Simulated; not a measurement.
Input and command of a calculation (plane waves; scalar-relativistic PAW potentials unless the input names others):

```yaml
crystal:
  lattice:
    - [0.0, 1.8064725, 1.94908875]
    - [1.8064725, 0.0, 1.94908875]
    - [1.8064725, 1.8064725, 0.0]
  atoms:
    - { symbol: Rh, position: [0.0, 0.0, 0.0] }
basis:
  ecutwfc: 500
kpoints:
  mp_grid: { grid: [22, 22, 22] }
hamiltonian:
  xcs: r2scan
scf:
  occupations: { method: gaussian, width: 0.15 }
  max_iter: 80
output:
  forces: true
  eigenvalues: true
  stress: true
```

```bash
dft run input.yaml --threads 1 --pin off --max-ram 2560MiB --backend cpu --events-out ev --progress --plain --runs-dir out
```

Question: What is wrong with this input?

Answer: The program refuses it, because of a misspelt key (the key hamiltonian.xc typed as xcs). With the key spelt rightly it is accepted.

Abridged log:
```
Error: YAML parse error: error: line 13 column 3: unknown field `xcs`, expected one of xc, dispersion, noncollinear_xc, pseudopotentials, hubbard, deformation_potential_offset, integrals
  --> <input>:13:3
   |
11 |   mp_grid: { grid: [22, 22, 22] }
12 | hamiltonian:
13 |   xcs: r2scan
   |   ^ unknown field `xcs`, expected one of xc, dispersion, noncollinear_xc, pseudopotentials, hubbard, deformation_potential_offset, integrals
14 | scf:
15 |   occupations: { method: gaussian, width: 0.15 }
   |
```